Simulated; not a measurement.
## ZnPd: levels along high-symmetry lines

```
Zn Pd
1.0
     2.89914    0.00000    0.00000
     0.00000    2.89914    0.00000
     0.00000    0.00000    3.34600
Zn Pd
1 1
Direct
  0.50000 0.50000 0.50000
  0.00000 0.00000 0.00000
```

Atom numbers follow the list: Zn1, Pd2.

The cell is COD entry 1538775, as deposited and not checked against the literature; nothing was relaxed.

Spin polarisation is left out, and whether a magnetic state lies lower isn't shown here.

The calculation used an electronic-structure code, DFT, r2SCAN, all-electron LAPW, scalar-relativistic.

Settings: a Γ-centred 14×14×12 k mesh, Fermi–Dirac smearing of 0.08 eV, basis error target 1 meV/atom, no spin polarisation.

Points in fractions of the reciprocal vectors of this cell: Γ (0, 0, 0), X (0, 0.5, 0), M (0.5, 0.5, 0), Z (0, 0, 0.5), R (0, 0.5, 0.5), A (0.5, 0.5, 0.5). The path joins them by straight lines in the order Γ–X–M–Γ–Z–R–A–Z–X; legs that retrace an earlier one aren't tabulated. Energies are in eV from the Fermi level.

(1) Is there a gap?

(2) List the levels between -20 and 6.5 eV at the symmetry points.

## Answers

(1) none: bands cross the Fermi level, a metal.

(2) 
Γ: -9.78, -8.05, -8.04, -7.34 (×2), -7.17, -4.35, -3.98, -2.12 (×2), -1.81, 4.02
X: -7.74, -7.52, -7.49, -7.34, -7.18, -5.85, -4.32, -4.22, -4.03, -3.07, -2.23, 0.36
M: -8.14, -7.94, -7.83 (×2), -6.90, -5.22, -3.00, -2.80 (×2), -0.99, -0.41 (×2), 4.84, 5.92
Z: -7.91, -7.79, -7.28 (×2), -7.12, -6.27, -5.76, -4.60, -2.94 (×2), -1.89, -1.54
R: -8.09, -8.04, -7.53, -7.46, -7.08, -5.64, -3.89, -2.53, -2.25, -1.65, -1.57, -1.01, 3.64, 4.42
A: -7.78, -7.63 (×2), -7.04, -6.90, -5.42, -5.11 (×2), -1.74, -0.98, 3.29, 5.80 (×2), 5.95

The run behind this (2 atoms in its input) needed 38 s on one thread (processor not recorded). The program was a development build.
